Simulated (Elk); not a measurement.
## Band table of ZrB2

```
cell (Å)
  3.1700 0.0000 0.0000
  -1.5850 2.7453 0.0000
  0.0000 0.0000 3.5330
atom  nuclear charge  fractional position
  1  40.00  0.0000 0.0000 0.0000
  2  5.00  0.3333 0.6667 0.5000
  3  5.00  0.6667 0.3333 0.5000
```

The cell is entry 1510857 of the Crystallography Open Database, unrelaxed.

Level of theory: DFT with PBE, scalar-relativistic, in Elk 11.2.3 (with local patches); a Γ-centred 11×11×9 k mesh, Fermi–Dirac smearing of 0.054 eV, R·Kmax = 7.5, lmax = 8, sphere radii Zr 2.37, B 1.64 bohr, no spin polarisation. all-electron APW+lo with Dirac cores.

Elk's basis wasn't converged run by run.

Path points, in fractions of the reciprocal vectors: Γ (0.000, 0.000, 0.000), M (0.500, 0.000, 0.000), K (0.333, 0.333, 0.000), A (0.000, 0.000, 0.500), L (0.500, 0.000, 0.500), H (0.333, 0.333, 0.500). Levels in eV from the Fermi level; bands 5 to 16, counted from the lowest band of the run. The gap is zero.

```
# k(1/Å) point b5 b6 b7 b8 b9 b10 b11 b12 b13 b14 b15 b16
0.000 Γ -12.69 -2.58 -2.58 -2.54 -2.30 3.47 3.47 4.25 4.25 5.00 5.28 5.28
0.153 - -12.60 -2.85 -2.58 -2.45 -2.40 3.41 3.62 3.67 3.87 5.40 5.68 5.92
0.305 - -12.34 -3.53 -2.66 -2.59 -2.23 2.84 3.26 3.49 3.94 6.11 6.41 7.05
0.458 - -11.92 -4.42 -2.98 -2.63 -2.01 2.29 3.05 3.41 4.01 6.33 6.88 7.77
0.610 - -11.37 -5.37 -3.30 -2.72 -1.98 2.30 2.82 3.60 3.64 6.42 7.44 9.32
0.763 - -10.72 -6.34 -3.56 -2.84 -2.19 2.61 2.94 3.04 4.09 6.45 8.39 10.10
0.915 - -9.98 -7.30 -3.74 -2.94 -2.45 2.46 2.59 3.96 4.61 6.48 9.15 9.38
1.068 - -9.18 -8.19 -3.84 -3.00 -2.62 2.35 2.38 4.91 4.96 6.61 8.05 10.05
1.144 M -8.92 -8.47 -3.85 -3.01 -2.64 2.32 2.37 5.01 5.08 6.68 7.81 10.15
1.218 - -8.90 -8.46 -3.83 -3.33 -2.32 1.65 3.07 4.81 5.06 6.92 7.86 10.12
1.365 - -8.72 -8.39 -4.28 -3.69 -1.40 0.37 3.89 4.61 4.84 8.09 8.29 9.95
1.511 - -8.38 -8.25 -5.28 -3.40 -0.74 -0.39 2.98 4.35 6.18 9.21 9.53 9.63
1.658 - -8.03 -7.94 -6.26 -2.97 -1.67 0.71 2.21 3.69 7.66 9.18 10.50 11.04
1.805 K -7.74 -7.74 -6.87 -2.40 -2.40 1.63 1.63 3.22 8.66 8.66 11.72 11.72
1.960 - -8.50 -7.34 -6.38 -2.96 -1.66 1.23 1.39 3.98 8.07 8.64 10.70 11.05
2.116 - -9.40 -6.85 -5.60 -3.29 -0.79 0.60 1.07 5.11 7.51 7.87 8.88 10.32
2.271 - -10.24 -6.25 -4.76 -3.41 -0.19 0.18 1.13 5.40 6.91 7.01 7.70 9.56
2.427 - -10.99 -5.55 -3.94 -3.34 -0.90 1.20 1.41 4.54 5.98 6.65 7.35 8.76
2.582 - -11.62 -4.77 -3.24 -3.13 -1.50 1.88 2.17 3.67 5.12 6.53 7.03 7.88
2.738 - -12.13 -3.93 -2.82 -2.79 -1.98 2.52 2.90 3.32 4.39 6.59 6.75 6.91
2.893 - -12.48 -3.16 -2.61 -2.52 -2.33 3.28 3.31 3.56 3.82 5.86 6.04 6.43
3.049 - -12.67 -2.66 -2.58 -2.52 -2.33 3.45 3.51 4.05 4.10 5.12 5.43 5.48
3.126 Γ -12.69 -2.58 -2.58 -2.54 -2.30 3.47 3.47 4.25 4.25 5.00 5.28 5.28
3.201 - -12.66 -2.88 -2.57 -2.57 -1.97 3.30 3.30 4.19 4.19 5.01 5.49 5.49
3.349 - -12.46 -3.77 -2.44 -2.44 -1.14 2.50 2.50 3.78 3.78 5.03 6.61 6.61
3.497 - -12.08 -4.69 -2.18 -2.18 -0.29 1.70 1.70 3.10 3.10 5.06 7.65 8.01
3.645 - -11.59 -5.58 -1.81 -1.81 0.55 1.07 1.07 2.29 2.29 5.11 7.49 9.48
3.793 - -11.08 -6.36 -1.37 -1.37 0.63 0.63 1.31 1.50 1.50 5.15 7.35 10.82
3.942 - -10.71 -6.84 -0.98 -0.98 0.41 0.41 0.93 0.93 1.81 5.18 7.27 11.39
4.016 A -10.66 -6.91 -0.91 -0.91 0.38 0.38 0.83 0.83 1.88 5.18 7.26 11.26
4.092 - -10.66 -6.88 -1.13 -1.09 0.57 0.59 0.74 0.87 1.90 5.30 7.30 11.20
4.245 - -10.62 -6.62 -2.17 -1.88 0.13 1.12 1.35 1.59 2.03 6.10 7.67 10.81
4.397 - -10.55 -6.14 -3.33 -2.67 -0.66 1.61 2.05 2.30 2.76 7.18 8.23 10.34
4.550 - -10.44 -5.51 -4.43 -3.34 -1.38 2.31 2.62 2.66 3.95 8.12 8.43 10.36
4.702 - -10.28 -5.42 -4.85 -3.87 -1.89 3.08 3.12 3.19 5.03 7.91 8.58 11.20
4.855 - -10.11 -6.21 -4.35 -4.26 -2.11 3.47 3.59 4.16 5.88 7.21 8.50 12.14
5.007 - -9.95 -6.76 -4.49 -4.12 -2.04 3.72 4.01 5.01 6.41 6.60 8.26 11.94
5.160 L -9.88 -6.96 -4.57 -4.08 -1.96 3.80 4.20 5.39 6.34 6.58 8.17 11.44
5.307 - -9.82 -7.08 -4.62 -3.95 -2.01 3.84 4.46 5.46 6.35 6.66 8.07 10.20
5.454 - -9.65 -7.41 -4.72 -3.61 -2.16 3.92 5.07 5.66 6.36 6.98 7.81 8.79
5.600 - -9.36 -7.90 -4.82 -3.14 -2.36 4.04 5.64 5.98 6.34 7.40 7.67 7.79
5.747 - -8.95 -8.44 -4.88 -2.74 -2.55 4.14 5.99 6.24 6.43 6.95 6.99 9.02
5.821 H -8.70 -8.70 -4.89 -2.63 -2.63 4.16 6.13 6.13 6.68 6.68 6.91 9.47
5.898 - -8.97 -8.41 -4.88 -2.69 -2.61 4.13 5.97 6.26 6.40 6.97 7.00 9.24
6.054 - -9.45 -7.74 -4.79 -2.89 -2.71 3.91 5.48 5.80 6.41 7.59 7.78 8.68
6.209 - -9.83 -6.94 -4.60 -3.49 -2.58 3.50 4.86 5.06 6.11 8.18 8.29 9.02
6.365 - -10.12 -6.03 -4.27 -4.25 -2.27 3.00 4.16 4.17 5.25 8.54 8.59 9.07
6.520 - -10.34 -5.05 -5.01 -3.79 -1.76 2.47 3.26 3.46 4.21 8.42 8.99 9.17
6.676 - -10.49 -5.79 -3.91 -3.15 -1.09 1.89 2.58 2.72 3.14 7.73 8.60 9.85
6.831 - -10.59 -6.39 -2.76 -2.36 -0.29 1.34 1.91 2.06 2.17 6.67 7.98 10.51
6.987 - -10.64 -6.78 -1.62 -1.49 0.47 0.96 1.01 1.02 1.95 5.65 7.45 11.02
7.142 A -10.66 -6.91 -0.91 -0.91 0.38 0.38 0.83 0.83 1.88 5.18 7.26 11.26
```

Time and hardware: the Elk run behind this (3 atoms in its input) took 70 s on one thread of Arm Neoverse N1. The command was `OMP_NUM_THREADS=1 elk`. The host was shared, so the time is rough.
